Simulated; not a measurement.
What does this script print? It uses the program's Python interface.

The script, `tipbo3.py`:
```python
# -*- coding: utf-8 -*-
import warnings

import dft as az
from ase import Atoms
from ase.calculators.calculator import Calculator, all_changes
from ase.optimize import BFGS
import numpy as np


class DftEngine(Calculator):
    implemented_properties = ["energy", "free_energy", "forces"]

    def calculate(self, atoms=None, properties=("energy",), system_changes=all_changes):
        super().calculate(atoms, properties, system_changes)
        bare = self.atoms.copy()
        bare.set_constraint()
        bare.set_momenta(None)
        job = (
            az.Crystal.from_ase(bare).calculation()
            .occupations("fixed")
            .kpoints(4, 4, 4)
            .forces()
        )
        report = job.run(threads=1).report
        self.results["energy"] = self.results["free_energy"] = report["lagrangian_ev"]
        self.results["forces"] = np.array(report["forces_ev_ang"])

warnings.simplefilter("ignore")
atoms = Atoms(
    ["Ti", "Pb", "O", "O", "O"],
    cell=[(3.8992, 0.0, 0.0), (0.0, 3.8992, 0.0), (0.0, 0.0, 4.1499)],
    scaled_positions=[
        (0.5, 0.5, 0.5382),
        (0.0, 0.0, 0.0),
        (0.5, 0.5, 0.113),
        (0.5, 0.0, 0.615),
        (0.0, 0.5, 0.615),
    ],
    pbc=True,
)
atoms.rattle(0.04, seed=96)
atoms.calc = DftEngine()
before = atoms.get_potential_energy(), atoms.get_volume()
optimiser = BFGS(atoms, logfile=None)


def tell():
    fmax = np.linalg.norm(atoms.get_forces(), axis=1).max()
    print(f"step {optimiser.nsteps:2d}  E = {atoms.get_potential_energy():.5f} eV  fmax = {fmax:.4f}  V = {atoms.get_volume():.3f} A^3")


optimiser.attach(tell)
met = optimiser.run(fmax=0.02, steps=12)
print("threshold met:", bool(met), " energy gained:", round(before[0] - atoms.get_potential_energy(), 5), "eV")
print("cell lengths and angles:", np.round(atoms.cell.cellpar(), 3))
print(np.round(atoms.get_scaled_positions(), 4))
```

```console
$ python tipbo3.py
step  0  E = -16112.40761 eV  fmax = 0.7863  V = 63.094 A^3
step  1  E = -16112.42056 eV  fmax = 0.6318  V = 63.094 A^3
step  2  E = -16112.44204 eV  fmax = 0.2375  V = 63.094 A^3
step  3  E = -16112.44345 eV  fmax = 0.1488  V = 63.094 A^3
step  4  E = -16112.44476 eV  fmax = 0.0802  V = 63.094 A^3
step  5  E = -16112.44513 eV  fmax = 0.0727  V = 63.094 A^3
step  6  E = -16112.44589 eV  fmax = 0.0873  V = 63.094 A^3
step  7  E = -16112.44620 eV  fmax = 0.0606  V = 63.094 A^3
step  8  E = -16112.44631 eV  fmax = 0.0245  V = 63.094 A^3
step  9  E = -16112.44635 eV  fmax = 0.0254  V = 63.094 A^3
step 10  E = -16112.44642 eV  fmax = 0.0310  V = 63.094 A^3
step 11  E = -16112.44651 eV  fmax = 0.0450  V = 63.094 A^3
step 12  E = -16112.44660 eV  fmax = 0.0400  V = 63.094 A^3
threshold met: False  energy gained: 0.03899 eV
cell lengths and angles: [ 3.899  3.899  4.15  90.    90.    90.   ]
[[4.970e-01 4.959e-01 5.324e-01]
 [9.981e-01 9.968e-01 2.000e-04]
 [4.950e-01 4.946e-01 1.036e-01]
 [4.951e-01 9.951e-01 6.093e-01]
 [9.955e-01 4.950e-01 6.095e-01]]
```

What to keep in mind:
- Total energies depend on the potentials; only differences at equal settings carry meaning. A total without «per atom» is that of the cell as typed.
- Spin is left out of this run.
- The calculator gives ASE the free energy under both names; ASE's own meaning of energy is the limit of zero smearing.
- Spin-orbit coupling, which matters for elements this heavy, is left out.
- No functional is typed, so the default, PBE, holds.
- The structure is a deposited one; some such entries were measured under pressure or heat, so a shift against it needn't be the functional's error alone.
- Run time: 70 s on 1 thread of Arm Neoverse V1, with other jobs on the host, peak memory 0.49 GiB.

(A comment or docstring line of the script was reworded after the run, the code is as it ran.)
